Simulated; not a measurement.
VClO:

```xyz
6
Lattice="3.3000 0.0000 0.0000 0.0000 3.7800 0.0000 0.0000 0.0000 7.9100" Properties=species:S:1:pos:R:3 pbc="T T T"
V     1.6500    0.0000    7.0019
V     0.0000    1.8900    0.9081
Cl    0.0000    0.0000    5.3163
Cl    1.6500    1.8900    2.5937
O     0.0000    0.0000    0.3623
O     1.6500    1.8900    7.5477
```

Base run:

```yaml
Program: an electronic-structure code
Functional: PBEsol
Potentials_or_basis: built-in PAW
Cutoff: "420 eV (not typed: the program's choice for these potentials)"
k_mesh: 8 × 7 × 4
Occupations: fermi-dirac, width 0.05 eV
Spin: collinear spin, ferromagnetic start
Starting_moments: "[2.0, 2.0, 0.0, 0.0, 0.0, 0.0] μB"
Hubbard_terms: V d U = 4 eV
```

Its results: band gap on the k mesh 1.96 eV, indirect (least direct gap 1.98 eV); pressure 2.1 GPa; net moment 4.00 μB per cell; site moments V +1.54; Cl -0.01; O -0.02 μB; largest force 0.205 eV/Å.

Task: The run is repeated on the same cell with these changes: hubbard terms from V d U = 4 eV to V d U = 1 eV. What comes out?

Result: Band gap on the k mesh none (metal or under the smearing width); pressure -1.3 GPa; net moment 4.00 μB per cell; site moments V +1.51; Cl -0.01; O -0.02 μB; largest force 0.194 eV/Å.

Caveats: the magnetic or orbital state may not be the lowest; the PAW data sets come from PBE, with cores solved anew for the run's functional, which leaves a small shift of forces and pressure.

A k mesh can miss the band edges.

Timing: of two timed runs behind this (PBEsol+U band structure; inputs of 6 atoms), the shorter needed 5.2 min of wall time and the longer 7.8 min, on 2 threads of Arm Neoverse N1. Launch command: `dft run input.yaml --threads 2 --pin off --max-ram 5632MiB --backend cpu --events-out ev --progress --plain --runs-dir out`. The hosts were shared, and the program was a development build.
